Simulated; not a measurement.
Here is a calculation.

File input.yaml:

```yaml
crystal:
  lattice:
    - [0.0, 3.905081252, 3.905081252]
    - [3.905081252, 0.0, 3.905081252]
    - [3.905081252, 3.905081252, 0.0]
  atoms:
    - { symbol: Cs, position: [0.0, 0.0, 0.0] }
    - { symbol: I, position: [0.5, 0.5, 0.5] }
hamiltonian:
  xc: { exchange: pbe, correlation: pbe, exx: { coeff: 0.25, omega: 0.3 } }
  pseudopotentials: { kind: paw }
kpoints:
  mp_grid: { grid: [3, 3, 3] }
scf:
  occupations: { method: fermi_dirac, width: 0.05 }
output:
  forces: true
  stress: true
  eigenvalues: true
  write_density: true
  write_potential: true
  elf: true
  volumetric_format: npy
```

Potentials or basis: built-in PAW.

Run with:

```sh
$ dft run input.yaml --threads 2 --pin off --max-ram 5632MiB --backend cpu --events-out ev --progress --plain --runs-dir out
```

Task: Predict the pressure.

Result: 0.0 GPa.

Task: Estimate the band gap on the k mesh.

Result: 4.66 eV, direct.

Caveat: the k mesh is coarse (spacing up to 0.46 Å⁻¹), so the values aren't converged, least of all with exact exchange; odd divisions of the mesh miss points on the zone boundary, where band edges often lie, so the gap on the mesh can be too wide; spin-orbit coupling is left out, which moves the levels of the heavy elements; the PAW data sets come from PBE, with cores solved anew for the run's functional, which leaves a small shift of forces and pressure; the thresholds are loose for stress.

A run of the calculation behind this (2 atoms in its input) took 19 s (wall time) on 2 threads of Intel Xeon Platinum 8259CL (Skylake/Cascade Lake), with a peak memory of 0.91 GiB. The host was shared with other jobs. The program was a development build.
